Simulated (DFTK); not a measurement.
# MnAu in DFTK: the effect of Hubbard term

The system is MnAu.

```
CELL_PARAMETERS angstrom
3.18872 0.00000 0.00000
0.00000 3.18872 0.00000
0.00000 0.00000 3.30986
ATOMIC_POSITIONS crystal
Au 0.00000 0.00000 0.00000
Mn 0.50000 0.50000 0.50000
```

The cell comes from a database or a generator and needn't be the stable form of this composition.

Alike in all runs:

| Item | Value |
| --- | --- |
| Program | DFTK 0.8.2 |
| Task | single point |
| Functional | LDA |
| Potentials or basis | dojo.nc.sr.lda.v0_4_1.standard.upf (LDA) |
| Cutoff | 1306 eV |
| k mesh | 4 × 4 × 4 |
| Occupations | fermi-dirac, width 0.05 eV |
| Spin | collinear spin, ferromagnetic start |
| Starting moments | [0.0, 4.0] μB |
| Start of the occupations | half filled (the program's default) |
| Valence electrons | Au 19, Mn 15 |
| SCF tolerance on the density | 1e-06 |
| Symmetries used | no |

```tsv
Hubbard term	pressure (GPa)	moment (μB)
Au d U = 0 eV, Mn d U = 0 eV	-12.3	4.31
Au d U = 1.5 eV, Mn d U = 1.5 eV	-7.4	4.53
Au d U = 3 eV, Mn d U = 3 eV	-4.7	4.54
Au d U = 4.5 eV, Mn d U = 4.5 eV	-0.1	4.72
Au d U = 6 eV, Mn d U = 6 eV	2.2	4.72
Au d U = 8 eV, Mn d U = 8 eV	?	?
```

**Question.** What does the run with Hubbard term Au d U = 8 eV, Mn d U = 8 eV give?

**Answer.** Pressure 5.1 GPa; moment 4.72 μB.

Worked out: A parabola through the other rows of the pressure, of slope 1.37 GPa per eV there, extrapolates to 5.5 GPa, against the run's 5.1. A parabola through the other rows of the moment, of slope -0.0184 μB per eV there, extrapolates to 4.72 μB, against the run's 4.72.

Caveats: all runs use coarse meshes; the Hubbard orbitals reach further out than in other programs, which can move energies by up to some tens of meV an atom; the U is typed as a test and isn't derived for this compound.

Cost: 6 timed runs behind this (LDA+U single point; inputs of 2 atoms) needed 10 min of wall time each, on one thread of Intel Xeon Platinum 8488C (Sapphire Rapids). Launch command: `julia --threads=1 run.jl`. The hosts were shared with other jobs, which can slow a run.
